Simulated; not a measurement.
Li3AlH6: do the settings matter for the field gradients?

Cell: an entry of the Crystallography Open Database (COD), atoms as given.

Space group R-3:H (No. 148); a = 8.0712, c = 9.5130 Å, γ = 120.00°.

```
site  Wyckoff  site symmetry       x       y       z
  Li      18f              1  0.9576  0.2260  0.2911
 Al7       3b            -3.  0.0000  0.0000  0.5000
 Al8       3a            -3.  0.0000  0.0000  0.0000
  H9      18f              1  0.5000  0.1390  0.4340
 H15      18f              1  0.1582  0.1820  0.3900
```

One atom of each set is listed; the run and its k-mesh use a cell of 20 atoms with edges of 5.64, 5.64, 5.64 Å.

Reference run. Computed with an electronic-structure code: DFT, PBE, plane waves and PAW, scalar-relativistic, 420 eV cutoff, Γ-centred 5×5×5 k-points, Fermi–Dirac smearing 0.02 eV.

(1) The input is changed as follows: `scf.mixing.algorithm`: not typed → msr1; `scf.mixing.beta`: not typed → 0.5; `scf.mixing.ndim`: not typed → 2; `hamiltonian.dispersion`: not typed → d4. What happens to V_zz (10²¹ V/m²) and η?

Answers

(1) 

| site | V_zz reference | η reference | V_zz changed | η changed |
| --- | --- | --- | --- | --- |
| Li | -0.046 | 0.77 | -0.046 | 0.77 |
| Al7 | -0.39 | 0.00 | -0.39 | 0.00 |
| Al8 | 0.58 | 0.00 | 0.58 | 0.00 |
| H9 | 0.61 | 0.11 | 0.61 | 0.11 |
| H15 | 0.64 | 0.19 | 0.64 | 0.19 |

All printed values agree. The dispersion term depends on the positions alone and leaves the density as it is. Mixing, solver and start steer the path to self-consistency, not the state that is reached here. SCF iterations: 6 and 6.

Time and hardware: of two timed runs behind this (inputs of 20 atoms), the shorter needed 14 s of wall time and the longer 15 s, on one thread of Arm Neoverse V1. Launch command: `dft run input.yaml --threads 1 --pin off --max-ram 2560MiB --backend cpu --events-out ev --progress --plain --runs-dir out`. The hosts were shared, so the times are rough. The program was a development build.
